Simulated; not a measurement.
# How far is PAW off for ScAg?

```
Sc Ag
1.0
     3.41200    0.00000    0.00000
     0.00000    3.41200    0.00000
     0.00000    0.00000    3.41200
Sc Ag
1 1
Direct
  0.50000 0.50000 0.50000
  0.00000 0.00000 0.01465
```

Atoms are numbered in the order listed.

The cell is COD entry 1509537, as deposited and not checked against the literature; nothing was relaxed. The listed cell was then made from it by scaling, straining or moving an atom.

Methods: DFT, PBE, PAW with the program's default frozen-core files, scalar-relativistic; DFT, PBE, all-electron PAW with datasets made for the crystal, scalar-relativistic; DFT, PBE, all-electron LAPW, scalar-relativistic.

For PAW: a Γ-centred 10×10×10 k mesh, Fermi–Dirac smearing of 0.05 eV, cutoff 420 eV, no spin polarisation. The crystal-made all-electron datasets (AE datasets) take a cutoff of 260 eV at this cell. LAPW targets a basis error of 0.5 meV/atom. The runs share mesh, smearing and spin set-up. Plane-wave (PAW) pressures include the program's estimate of the Pulay term.

Stress and pressure are positive in compression.

The change that made this cell: atom 2 (Ag) moved by (0.0000, 0.0000, 0.0500) Å.

```
              quantity     PAW  AE datasets    LAPW
        pressure (GPa)    2.07         2.07    2.07
       stress xx (GPa)    2.09         2.09    2.09
       stress zz (GPa)    2.04         2.04    2.04
force on Sc1, z (eV/Å)   0.158        0.158   0.158
force on Ag2, z (eV/Å)  -0.158       -0.158  -0.158
```

PAW's pressure differs from the LAPW value by about 0.01 GPa or less.

Cost: 3 timed runs behind this (inputs of 2 atoms) took 3.5 to 11 s of wall time each, on one thread of AMD EPYC 9R45 (Zen 5). Launch command: `dft run input.yaml --threads 1 --pin off --max-ram 2048MiB --backend cpu --events-out ev --progress --plain --runs-dir out`. The hosts were shared, and the program was a development build.
